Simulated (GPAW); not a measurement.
Runs of GPAW 26.7.0 on HgTe (Coloradoite). It takes space group F-43m (No. 216, cubic). Conventional cell: a = 6.429 Å, b = 6.429 Å, c = 6.429 Å, α = 90.00°, β = 90.00°, γ = 90.00°. Hg (site symmetry -43m) has 4 Te at 2.78 Å as nearest neighbours. Te (site symmetry -43m) has 4 Hg at 2.78 Å as nearest neighbours. 

```csv
task,level,potentials or basis,cell,smearing,optimizer,fmax,max steps,convergence,gap on the mesh (eV),pressure (GPa),relaxed volume (Å³/atom)
relaxation of cell and atoms,PBEsol+D3(BJ),"PAW data sets generated in the run's folder for this functional, pw",relaxed,fermi-dirac 0.05 eV,BFGS,0.05 eV/Å,40,density=1e-05 forces=0.0001,none,0.0,-
relaxation of cell and atoms,PBE,"GPAW PAW data sets (gpaw-data 1.2.1), pw",relaxed,fermi-dirac 0.05 eV,LBFGS,0.05 eV/Å,40,density=1e-05 forces=0.0001,none,0.0,36.70
single point,PBE,"GPAW PAW data sets (gpaw-data 1.2.1), pw",as given,gaussian 0.029 eV,-,-,-,-,none,4.5,-
relaxation of cell and atoms,PBE+D4,"GPAW PAW data sets (gpaw-data 1.2.1), pw",relaxed,fermi-dirac 0.05 eV,FIRE,0.01 eV/Å,60,density=1e-05 forces=0.0001,none,0.0,(a)
single point,PBE,"GPAW PAW data sets (gpaw-data 1.2.1), pw",as given,gaussian 0.028 eV,-,-,-,-,none,4.5,-
```

Alike in all rows: no spin polarisation; k mesh 7 × 7 × 7; cutoff (eV) 600.

**Question.** Fill in the values left out.

**Answer.** (a) 34.99.

Caveats: the real-space grid changes only in steps as the cell moves (some runs); pairwise dispersion overbinds metals, which lowers pressure and volume (some runs); the relaxation stopped at its first step, so nothing moved (some runs); the volume moved by +10 % from the deposited cell, more than functionals usually miss (some runs).

A k mesh can miss the band edges, and the runs leave out spin-orbit coupling on Hg, Te.

A gap of «none» marks a metal or a gap under the smearing width.

Wall time of the runs with 2 atoms in the input: PBE single point (2 runs), 15 to 16 s each; PBEsol+D3(BJ) cell relaxation, 21 s; PBE cell relaxation, 61 s; PBE+D4 cell relaxation, 5.2 min. They ran on one thread of Arm Neoverse V2. The times give a sense of scale, and aren't a controlled comparison. The hosts were shared with other jobs.
